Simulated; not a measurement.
The system is CuAu.

```
CELL_PARAMETERS angstrom
2.81075 0.00000 0.00000
0.00000 2.81075 0.00000
0.00000 0.00000 3.68500
ATOMIC_POSITIONS crystal
Au 0.00000 0.00000 0.00000
Cu 0.50000 0.50000 0.50000
```

* Program: an electronic-structure code
* Task: relaxation of cell and atoms
* Functional: HF
* Potentials or basis: built-in PAW
* Cutoff: 420 eV (not typed: the program's choice for these potentials)
* k mesh: 5 × 5 × 4
* Occupations: fermi-dirac, width 0.05 eV
* Spin: no spin polarisation

At the start: volume 14.56 Å³/atom.

**Question.** How do energy, volume and symmetry change on relaxing?

**Answer.** It ends after 8 steps and the volume is 17.45 Å³/atom (+19.9 %); space group P4/mmm (No. 123, to 0.05 Å).

The path:
```
step  energy change (eV)  largest force (eV/Å)  volume (Å³)
   1              0.0000                0.0000        29.11
   2             -0.2451                0.0000        33.41
   3             -0.2547                0.0000        34.45
   4             -0.2525                0.0000        35.14
   5             -0.2527                0.0000        35.12
   6             -0.3017                0.0000        35.12
   7             -0.3035                0.0000        34.91
   8             -0.3019                0.0000        34.91
```

Final structure:
```
Au Cu
1.0
     2.96844    0.00000    0.00000
     0.00000    2.96844    0.00000
     0.00000    0.00000    3.96176
Au Cu
1 1
Cartesian
  0.0000 0.0000 0.0000
  1.4842 1.4842 1.9809
```

Caveat: the k mesh is coarse (spacing up to 0.45 Å⁻¹), so the values aren't converged, least of all with exact exchange; the volume moved by over 15 %; the plane-wave basis is chosen anew once the cell has moved, so the energies of steps on either side of that aren't comparable; the pressure holds a Pulay correction of +1.3 GPa for the finite cutoff; the volume moved by +20 % from the deposited cell, more than functionals usually miss; the PAW data sets come from PBE, with cores solved anew for the run's functional, which leaves a small shift of forces and pressure.

Timing: the HF cell relaxation behind this (2 atoms in its input) took 1.9 min (wall time) on one NVIDIA H100 GPU, with 2 threads of AMD EPYC 7R13 (Zen 3). The host was shared with other jobs. The program was a development build.
